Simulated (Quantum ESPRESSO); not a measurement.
# ZrS2 (P-3m1) in Quantum ESPRESSO: further runs

One crystal, ZrS2, is run at these levels: BLYP, PW91; tasks: dielectric tensor, phonons.

Everything below comes from runs of Quantum ESPRESSO 7.5. Logs are shortened: lines on timing, memory, paths and dates and some standing lists are left out, and cuts for length are marked.

## (1) The crystal as given

The structure is trigonal, space group P-3m1 (No. 164). Conventional cell: a = 3.691 Å, b = 3.691 Å, c = 6.041 Å, α = 90.00°, β = 90.00°, γ = 120.00°. Zr (site symmetry -3m) is surrounded by 6 S at 2.57 Å. S (site symmetry 3m) has 3 Zr at 2.57 Å as nearest neighbours.

The cell is a database's computed one.

## (2) Dielectric tensor, BLYP

pw.in

```
&CONTROL
  calculation = 'scf'
  prefix = 'pwscf'
  outdir = './tmp'
  pseudo_dir = './pseudo'
  tprnfor = .true.
  tstress = .true.
  disk_io = 'low'
/
&SYSTEM
  ibrav = 0
  nat = 3
  ntyp = 2
  ecutwfc = 90
  nbnd = 19
  input_dft = 'blyp'
  occupations = 'smearing'
  smearing = 'fd'
  degauss = 0.00367493
/
&ELECTRONS
  conv_thr = 6d-10
  electron_maxstep = 120
  mixing_beta = 0.5
/
ATOMIC_SPECIES
Zr    91.2240 Zr.upf
S     32.0600 S.upf
CELL_PARAMETERS angstrom
   3.6913825498    0.0000000000    0.0000000000
  -1.8456912749    3.1968310632    0.0000000000
   0.0000000000    0.0000000000    6.0410770100
ATOMIC_POSITIONS angstrom
Zr     0.0000000000    0.0000000000    0.0000000000
S     -0.0000000002    2.1312207089    1.4372324502
S      1.8456912751    1.0656103543    4.6038445598
K_POINTS automatic
8 8 4 0 0 1
```

relax.in

```
&CONTROL
  calculation = 'relax'
  prefix = 'pwscf'
  outdir = './tmp'
  pseudo_dir = './pseudo'
  tprnfor = .true.
  tstress = .true.
  disk_io = 'low'
  nstep = 40
  forc_conv_thr = 0.0001
  etot_conv_thr = 1d-06
/
&SYSTEM
  ibrav = 0
  nat = 3
  ntyp = 2
  ecutwfc = 90
  nbnd = 19
  input_dft = 'blyp'
  occupations = 'smearing'
  smearing = 'fd'
  degauss = 0.00367493
/
&ELECTRONS
  conv_thr = 6d-10
  electron_maxstep = 120
  mixing_beta = 0.5
/
&IONS
  ion_dynamics = 'bfgs'
/
ATOMIC_SPECIES
Zr    91.2240 Zr.upf
S     32.0600 S.upf
CELL_PARAMETERS angstrom
   3.6913825498    0.0000000000    0.0000000000
  -1.8456912749    3.1968310632    0.0000000000
   0.0000000000    0.0000000000    6.0410770100
ATOMIC_POSITIONS angstrom
Zr     0.0000000000    0.0000000000    0.0000000000
S     -0.0000000002    2.1312207089    1.4372324502
S      1.8456912751    1.0656103543    4.6038445598
K_POINTS automatic
8 8 4 0 0 1
```

scf2.in

```
&CONTROL
  calculation = 'scf'
  prefix = 'pwscf'
  outdir = './tmp'
  pseudo_dir = './pseudo'
  tprnfor = .true.
  tstress = .true.
  disk_io = 'low'
/
&SYSTEM
  ibrav = 0
  nat = 3
  ntyp = 2
  ecutwfc = 90
  nbnd = 19
  input_dft = 'blyp'
  occupations = 'fixed'
/
&ELECTRONS
  conv_thr = 1d-13
  electron_maxstep = 120
  mixing_beta = 0.5
  startingpot = 'file'
  startingwfc = 'file'
/
ATOMIC_SPECIES
Zr    91.2240 Zr.upf
S     32.0600 S.upf
CELL_PARAMETERS angstrom
   3.6913825498    0.0000000000    0.0000000000
  -1.8456912749    3.1968310632    0.0000000000
   0.0000000000    0.0000000000    6.0410770100
ATOMIC_POSITIONS angstrom
Zr     0.0000000000    0.0000000000    0.0000000000
S     -0.0000000002    2.1312207089    1.4653716552
S      1.8456912751    1.0656103543    4.5757053548
K_POINTS automatic
8 8 4 0 0 1
```

ph.in

```
dielectric of ZrS2
&INPUTPH
  prefix = 'pwscf'
  outdir = './tmp'
  tr2_ph = 1d-16
  fildyn = 'dyn'
  niter_ph = 60
  alpha_mix(1) = 0.7
  epsil = .true.
  trans = .false.
  zeu = .true.
/
0.0000000000 0.0000000000 0.0000000000
```

Potentials or basis: PseudoDojo 0.5 SR PBE standard.

On the command line:

```
$ OMP_NUM_THREADS=1 pw.x -in pw.in > pw.out
$ OMP_NUM_THREADS=1 pw.x -in relax.in > relax.out
$ OMP_NUM_THREADS=1 pw.x -in scf2.in > scf2.out
$ OMP_NUM_THREADS=1 ph.x -in ph.in > ph.out
```

pw.out:

```text
This program is part of the open-source Quantum ESPRESSO suite
     for quantum simulation of materials; please cite
         "P. Giannozzi et al., J. Phys.:Condens. Matter 21 395502 (2009);
         "P. Giannozzi et al., J. Phys.:Condens. Matter 29 465901 (2017);
         "P. Giannozzi et al., J. Chem. Phys. 152 154105 (2020);
     in publications or presentations arising from this work. More details at

     IMPORTANT: XC functional enforced from input :
     Exchange-correlation= BLYP
                           (   1   3   1   3   0   0   0)
     Any further DFT definition will be discarded
     Please, verify this is what you really want

     Message from routine setup:
     using ibrav=0 with symmetry is DISCOURAGED, use correct ibrav instead

     G-vector sticks info
     --------------------
     sticks:   dense  smooth     PW     G-vecs:    dense   smooth      PW
     Sum        1201    1201    349                55521    55521    8413

     Using Slab Decomposition

     bravais-lattice index     =            0
     lattice parameter (alat)  =       6.9757  a.u.
     unit-cell volume          =     481.0827 (a.u.)^3
     number of atoms/cell      =            3
     number of atomic types    =            2
     number of electrons       =        24.00
     number of Kohn-Sham states=           19
     kinetic-energy cutoff     =      90.0000  Ry
     charge density cutoff     =     360.0000  Ry
     scf convergence threshold =      6.0E-10
     mixing beta               =       0.5000
     number of iterations used =            8  plain     mixing
     Exchange-correlation= BLYP
                           (   1   3   1   3   0   0   0)

     celldm(1)=   6.975702  celldm(2)=   0.000000  celldm(3)=   0.000000
     celldm(4)=   0.000000  celldm(5)=   0.000000  celldm(6)=   0.000000

     crystal axes: (cart. coord. in units of alat)
               a(1) = (   1.000000   0.000000   0.000000 )
               a(2) = (  -0.500000   0.866025   0.000000 )
               a(3) = (   0.000000   0.000000   1.636535 )

     reciprocal axes: (cart. coord. in units 2 pi/alat)
               b(1) = (  1.000000  0.577350 -0.000000 )
               b(2) = (  0.000000  1.154701  0.000000 )
               b(3) = (  0.000000 -0.000000  0.611047 )

     PseudoPot. # 1 for Zr read from file:
     Zr.upf
     Pseudo is Norm-conserving + core correction, Zval = 12.0
     Generated using ONCVPSP code by D. R. Hamann
     Using radial grid of 1622 points,  6 beta functions with:
                l(1) =   0
                l(2) =   0
                l(3) =   1
                l(4) =   1
                l(5) =   2
                l(6) =   2

     PseudoPot. # 2 for S  read from file:
     S.upf
     Pseudo is Norm-conserving + core correction, Zval =  6.0
     Generated using ONCVPSP code by D. R. Hamann
     Using radial grid of 1148 points,  6 beta functions with:
                l(1) =   0
                l(2) =   0
                l(3) =   1
                l(4) =   1
                l(5) =   2
                l(6) =   2

     atomic species   valence    mass     pseudopotential
     Zr               12.00    91.22400     Zr( 1.00)
     S                 6.00    32.06000     S ( 1.00)

     12 Sym. Ops., with inversion, found

   Cartesian axes

     site n.     atom                  positions (alat units)
         1        Zr     tau(   1) = (   0.0000000   0.0000000   0.0000000  )
         2        S      tau(   2) = (  -0.0000000   0.5773503   0.3893480  )
         3        S      tau(   3) = (   0.5000000   0.2886751   1.2471871  )

     number of k points=    30  Fermi-Dirac smearing, width (Ry)=  0.0037
                       cart. coord. in units 2pi/alat
        k(    1) = (   0.0000000   0.0000000   0.0763809), wk =   0.0156250
        k(    2) = (   0.0000000   0.0000000   0.2291427), wk =   0.0156250
        k(    3) = (   0.0000000   0.1443376   0.0763809), wk =   0.0468750
        k(    4) = (   0.0000000   0.1443376   0.2291427), wk =   0.0468750
        k(    5) = (   0.0000000   0.2886751   0.0763809), wk =   0.0468750
        k(    6) = (   0.0000000   0.2886751   0.2291427), wk =   0.0468750
[... 22 lines left out ...]
        k(   29) = (  -0.1250000   0.5051815  -0.0763809), wk =   0.0937500
        k(   30) = (  -0.1250000   0.5051815  -0.2291427), wk =   0.0937500

     Dense  grid:    55521 G-vectors     FFT dimensions: (  45,  45,  72)

     Initial potential from superposition of free atoms

     starting charge      23.9976, renormalised to      24.0000
     Starting wfcs are   18 randomized atomic wfcs +    1 random wfcs

     Self-consistent Calculation

     iteration #  1     ecut=    90.00 Ry     beta= 0.50
     Davidson diagonalization with overlap
     ethr =  1.00E-02,  avg # of iterations =  5.0

     total energy              =    -145.15587119 Ry
     estimated scf accuracy    <       0.24061732 Ry

     iteration #  2     ecut=    90.00 Ry     beta= 0.50
     Davidson diagonalization with overlap
     ethr =  1.00E-03,  avg # of iterations =  2.0

     total energy              =    -145.18752535 Ry
     estimated scf accuracy    <       0.14734970 Ry

     iteration #  3     ecut=    90.00 Ry     beta= 0.50
     Davidson diagonalization with overlap
     ethr =  6.14E-04,  avg # of iterations =  2.0

     total energy              =    -145.22361153 Ry
     estimated scf accuracy    <       0.02171030 Ry

     iteration #  4     ecut=    90.00 Ry     beta= 0.50
     Davidson diagonalization with overlap
     ethr =  9.05E-05,  avg # of iterations =  3.1

     total energy              =    -145.22632490 Ry
     estimated scf accuracy    <       0.00109079 Ry

     iteration #  5     ecut=    90.00 Ry     beta= 0.50
     Davidson diagonalization with overlap
     ethr =  4.54E-06,  avg # of iterations =  5.4
[... 15 lines left out ...]
     total energy              =    -145.22646939 Ry
     estimated scf accuracy    <       0.00000044 Ry

     iteration #  8     ecut=    90.00 Ry     beta= 0.50
     Davidson diagonalization with overlap
     ethr =  1.82E-09,  avg # of iterations =  2.0

     total energy              =    -145.22646948 Ry
     estimated scf accuracy    <          7.2E-09 Ry

     iteration #  9     ecut=    90.00 Ry     beta= 0.50
     Davidson diagonalization with overlap
     ethr =  2.99E-11,  avg # of iterations =  2.7

     total energy              =    -145.22646948 Ry
     estimated scf accuracy    <          2.8E-09 Ry

     iteration # 10     ecut=    90.00 Ry     beta= 0.50
     Davidson diagonalization with overlap
     ethr =  1.16E-11,  avg # of iterations =  2.0

     End of self-consistent calculation

          k = 0.0000 0.0000 0.0764 (  6935 PWs)   bands (ev):

   -42.1780 -20.2293 -20.0988 -20.0988  -5.6380  -4.3310   2.8514   4.1316
     4.1316   6.6258   6.7859   6.7859   8.4581   8.4581   9.3709  11.8924
    11.8924  12.9518  13.1130

          k = 0.0000 0.0000 0.2291 (  6964 PWs)   bands (ev):

   -42.1780 -20.2295 -20.0988 -20.0988  -5.5075  -4.5291   3.4598   4.1511
     4.1511   5.5810   6.7163   6.7163   8.4408   8.4408   9.5956  12.0936
    12.0936  13.3270  14.1398

          k = 0.0000 0.1443 0.0764 (  6950 PWs)   bands (ev):

   -42.1755 -20.2216 -20.1348 -20.1065  -5.4886  -4.3644   3.0253   4.0110
     4.2118   5.8517   6.4419   6.7644   8.5592   8.9146   9.5595  11.5194
    11.7416  13.5813  14.0976

          k = 0.0000 0.1443 0.2291 (  6964 PWs)   bands (ev):

   -42.1755 -20.2218 -20.1348 -20.1065  -5.3621  -4.5430   3.5004   3.9516
     4.2263   5.8261   6.0277   6.3929   8.5346   8.9060   9.8613  11.5357
    11.8748  14.0667  14.7447

          k = 0.0000 0.2887 0.0764 (  6947 PWs)   bands (ev):

   -42.1694 -20.2218 -20.2014 -20.1251  -5.1251  -4.4226   3.3120   4.0581
     4.3738   4.4434   5.9758   6.6415   8.3580   9.5606  10.0064  11.5184
    11.8011  14.5409  15.0772

          k = 0.0000 0.2887 0.2291 (  6937 PWs)   bands (ev):

   -42.1694 -20.2218 -20.2016 -20.1251  -5.0271  -4.5397   3.2919   3.9914
     4.3618   4.7598   5.9856   6.4246   8.3127   9.5921  10.2445  11.2190
    11.7627  14.4144  14.9842

          k = 0.0000 0.4330 0.0764 (  6943 PWs)   bands (ev):

   -42.1634 -20.3048 -20.1834 -20.1436  -4.8257  -4.3726   3.0422   3.8432
     4.4284   4.5626   5.8041   5.9823   8.1485   9.9215  10.3201  12.1499
    12.1890  14.1599  14.5724

          k = 0.0000 0.4330 0.2291 (  6946 PWs)   bands (ev):

   -42.1634 -20.3047 -20.1835 -20.1436  -4.8305  -4.3618   2.9271   3.6585
     4.3706   4.8583   5.9007   6.2397   8.0471   9.9471  10.2995  11.9851
    12.0779  13.6361  14.2312

          k = 0.0000-0.5774 0.0764 (  6936 PWs)   bands (ev):

   -42.1609 -20.3390 -20.1756 -20.1512  -4.7494  -4.2929   2.6931   4.2421
     4.4241   4.6520   5.4053   5.7744   8.0876  10.0621  10.3401  12.4465
    12.8095  13.6228  14.7621

          k = 0.0000-0.5774 0.2291 (  6912 PWs)   bands (ev):

   -42.1609 -20.3389 -20.1757 -20.1512  -4.7937  -4.2356   2.6224   3.9429
     4.3464   4.7001   5.9115   6.0038   7.9722  10.0566  10.3373  12.1767
    12.9548  13.2099  14.2103

          k = 0.1250 0.2165 0.0764 (  6964 PWs)   bands (ev):

   -42.1712 -20.2085 -20.1914 -20.1236  -5.2203  -4.4250   3.3565   3.9101
     4.2764   5.0660   5.7593   6.6671   8.8233   9.0589   9.9087  11.5200
    11.6983  14.6765  15.1030

          k = 0.1250 0.2165 0.2291 (  6948 PWs)   bands (ev):

   -42.1712 -20.2087 -20.1914 -20.1236  -5.1025  -4.5712   3.4441   3.9918
     4.2777   5.1927   5.7189   6.3117   8.8853   8.9695  10.1581  11.3592
    11.6405  15.1862  15.2686

          k = 0.1250 0.3608 0.0764 (  6938 PWs)   bands (ev):

   -42.1652 -20.2673 -20.1899 -20.1508  -4.8567  -4.4546   3.4712   3.7793
     4.3009   4.5557   5.3741   6.2809   8.6040   9.6319  10.2835  11.3618
    12.3404  15.1634  15.2100

          k = 0.1250 0.3608 0.2291 (  6933 PWs)   bands (ev):

   -42.1652 -20.2672 -20.1900 -20.1508  -4.8017  -4.5125   3.2924   3.6344
     4.4632   4.8397   5.4240   6.2796   8.5756   9.5615  10.2961  11.4941
    11.9149  14.7518  14.9525

          k = 0.1250 0.5052 0.0764 (  6924 PWs)   bands (ev):
[... 49 lines left out ...]
   -42.1694 -20.2218 -20.2014 -20.1251  -5.0971  -4.4615   3.6107   3.7630
     4.4237   4.5885   5.8714   6.3643   8.4065   9.5615   9.8458  11.7811
    12.0335  14.4381  15.4567

          k = 0.0000 0.2887-0.2291 (  6937 PWs)   bands (ev):

   -42.1694 -20.2218 -20.2015 -20.1251  -4.9821  -4.5954   3.4530   3.9431
     4.4106   4.8000   5.8826   6.1626   8.3498   9.5903  10.0060  11.4993
    11.9957  14.5274  15.5814

          k = 0.0000 0.4330-0.0764 (  6943 PWs)   bands (ev):

   -42.1634 -20.3048 -20.1834 -20.1436  -4.7513  -4.4621   3.1290   4.1347
     4.4437   4.4692   5.5467   5.7269   8.1991   9.9382  10.2141  12.3288
    12.6499  13.9691  15.1969

          k = 0.0000 0.4330-0.2291 (  6946 PWs)   bands (ev):

   -42.1634 -20.3047 -20.1835 -20.1436  -4.7600  -4.4476   3.0112   3.8060
     4.4063   4.8812   5.7784   5.8275   8.1215   9.9637  10.1924  12.1138
    12.5786  13.5154  14.8191

          k =-0.1250 0.3608-0.0764 (  6938 PWs)   bands (ev):

   -42.1652 -20.2673 -20.1899 -20.1508  -4.8128  -4.5071   3.6002   3.8935
     4.1159   4.6845   5.2713   6.0592   8.7265   9.4896  10.2378  11.5672
    12.5198  14.7684  15.9597

          k =-0.1250 0.3608-0.2291 (  6933 PWs)   bands (ev):

   -42.1652 -20.2672 -20.1900 -20.1508  -4.7239  -4.5988   3.3782   3.6821
     4.4568   4.9197   5.3131   6.0421   8.6981   9.4274  10.2567  11.6625
    12.0700  14.7155  15.5608

          k =-0.1250 0.5052-0.0764 (  6924 PWs)   bands (ev):

   -42.1609 -20.3196 -20.1766 -20.1704  -4.6661  -4.3853   2.9632   3.9763
     4.6028   4.7024   5.1831   5.4741   8.5764   9.9111  10.2319  11.9549
    12.8028  14.2891  15.2342

          k =-0.1250 0.5052-0.2291 (  6921 PWs)   bands (ev):

   -42.1609 -20.3195 -20.1767 -20.1704  -4.7057  -4.3384   2.8950   3.7849
     4.4919   4.8330   5.3304   5.8054   8.4501   9.8950  10.2172  11.8824
    13.0530  13.6751  14.8113

     the Fermi energy is     7.3883 ev

!    total energy              =    -145.22646948 Ry
     estimated scf accuracy    <          2.4E-10 Ry
     smearing contrib. (-TS)   =      -0.00000006 Ry
     internal energy E=F+TS    =    -145.22646943 Ry

     The total energy is F=E-TS. E is the sum of the following terms:
     one-electron contribution =     -55.22612504 Ry
     hartree contribution      =      35.47188481 Ry
     xc contribution           =     -32.25512747 Ry
     ewald contribution        =     -93.21710172 Ry

     convergence has been achieved in  10 iterations

     Forces acting on atoms (cartesian axes, Ry/au):

     atom    1 type  1   force =     0.00000000   -0.00000000    0.00000000
     atom    2 type  2   force =     0.00000000    0.00000000    0.01274445
     atom    3 type  2   force =     0.00000000    0.00000000   -0.01274445

     Total force =     0.018023     Total SCF correction =     0.000026

     Computing stress (Cartesian axis) and pressure

          total   stress  (Ry/bohr**3)                   (kbar)     P=       45.29
   0.00032170  -0.00000000  -0.00000000           47.32       -0.00       -0.00
   0.00000000   0.00032170  -0.00000000            0.00       47.32       -0.00
   0.00000000   0.00000000   0.00028027            0.00        0.00       41.23

=------------------------------------------------------------------------------=
   JOB DONE.
=------------------------------------------------------------------------------=
```

Run time: 11 min. Hardware: 1 thread of Intel Xeon 6975P-C (Granite Rapids), shared host; peak memory 0.15 GiB.

Results:

```yaml
Free_energy: -1975.9160 eV
Pressure_after_relaxing: 3.1 GPa
Electronic_dielectric_tensor_diagonal: 11.47, 11.47, 5.03
Born_charges_mean_of_the_diagonal: Zr +5.40; S -2.73 e
```

Step by step:
```tsv
step	energy change (eV)	largest force (eV/Å)	pressure (GPa)
1	0.0000	0.3277	4.53
2	-0.0039	0.2486	4.18
3	-0.0069	0.1620	3.79
4	-0.0091	0.0330	3.22
5	-0.0092	0.0002	3.08
6	-0.0092	0.0002	3.08
```

Final structure:
```
Zr S
1.0
     3.69138    0.00000    0.00000
    -1.84569    3.19683    0.00000
     0.00000    0.00000    6.04108
Zr S
1 2
Direct
  0.00000 0.00000 0.00000
  0.33333 0.66667 0.24257
  0.66667 0.33333 0.75743
```

Levels at points of the mesh, in eV from the valence-band top:
```csv
k point,band 9,band 10,band 11,band 12,band 13,band 14,band 15,band 16
"(0.00, 0.00, 0.12)",-2.56,-0.17,0.00,0.00,1.66,1.66,2.46,4.94
```

Electronic dielectric tensor:
```
11.47  0.00  0.00
 0.00 11.47  0.00
 0.00  0.00  5.03
```

Born effective charge tensors (e):
atom 1, Zr
```
7.18 0.00 0.00
0.00 7.18 0.00
0.00 0.00 1.84
```
atom 2, S
```
-3.63  0.00  0.00
 0.00 -3.63  0.00
 0.00  0.00 -0.92
```
atom 3, S
```
-3.63  0.00  0.00
 0.00 -3.63  0.00
 0.00  0.00 -0.92
```

Caveat: the potentials were made for another functional, which shifts forces and pressure; the cell is more than 3 GPa from zero pressure, which shifts response properties; the Born charges break their sum rule by 0.05 e, a sign of too thin a mesh; this functional lacks dispersion, which binds the layers, so the pressure and a relaxed spacing across them are unreliable.

(Part 1 of 2 ends here.)
